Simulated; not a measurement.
SrC2 (I4/mmm) from a database structure, relaxed with r2SCAN, was run in a plane-wave code under altered settings. All numbers are computed, without spin polarisation but where a row says otherwise.

```yaml
crystal:
  lattice:
    - [-2.05048, 2.05048, 3.40293]
    - [2.05048, -2.05048, 3.40293]
    - [2.05048, 2.05048, -3.40293]
  atoms:
    - { symbol: Sr, position: [0.00000, 0.00000, 0.00000] }
    - { symbol: C, position: [0.40796, 0.40796, 0.00000] }
    - { symbol: C, position: [0.59204, 0.59204, 0.00000] }
```

The base run's other keys:
```yaml
kpoints:
  mp_grid: { grid: [4, 4, 4] }
hamiltonian:
  xc: hse06
scf:
  occupations: { method: fixed }
  n_extra_bands: 4
```

It takes 12 iterations with 1143 plane waves at 420 eV and 13 k points, and leaves a mean stress of -0.28 GPa. The gap over this mesh is 2.969 eV. It ran on 4 threads of Arm Neoverse V2 (shared host).

Outcomes, with energy and stress as changes against the base:
```
                                    setting    outcome  ΔF (meV/atom)  Δ mean stress (GPa)  gap on the mesh (eV)  iterations  wall time
PBE hybrid, exx coeff 0.1, omega 0.2078 1/Å  converged              –                 +0.8                 2.205          11      4.4 s
      PBE hybrid, exx coeff 0.3, unscreened  converged              –                 -0.4                 4.121          13      4.5 s
   PBE hybrid, exx coeff 0.4, omega 0.5 1/Å  converged              –                 -0.4                 2.755          13      4.6 s
                           basis.xc_grid: 1  converged            0.0                  0.0                 2.969          12      4.5 s
```
A dash marks a value that wasn't obtained or can't be compared. Stress is positive in compression. The base took 4.5 s.

- PBE hybrid, exx coeff 0.1, omega 0.2078 1/Å. That is 10 % exact exchange, screened with ω = 0.2078 1/Å, against HSE06's 25 % screened at 0.208 1/Å. The mean stress moves by +0.8 GPa (single components by up to 2.0) and the gap on the mesh by -0.764 eV (to 2.205). Totals of different functionals aren't comparable.
- PBE hybrid, exx coeff 0.3, unscreened. That is 30 % exact exchange, at all ranges, against HSE06's 25 % screened at 0.208 1/Å. The mean stress moves by -0.4 GPa and the gap on the mesh by +1.152 eV (to 4.121). Totals of different functionals aren't comparable.
- PBE hybrid, exx coeff 0.4, omega 0.5 1/Å. That is 40 % exact exchange, screened with ω = 0.5 1/Å, against HSE06's 25 % screened at 0.208 1/Å. The mean stress moves by -0.4 GPa and the gap on the mesh by -0.213 eV (to 2.755). Totals of different functionals aren't comparable.

Within 1 meV an atom, 0.1 GPa and 0.005 eV of the base stay: basis.xc_grid: 1.

The runs are scalar-relativistic, without spin-orbit coupling.

The program warns that its thresholds are loose for a hybrid's stress.

The meshes of the hybrids are coarse, so their gaps aren't converged to the digits shown.
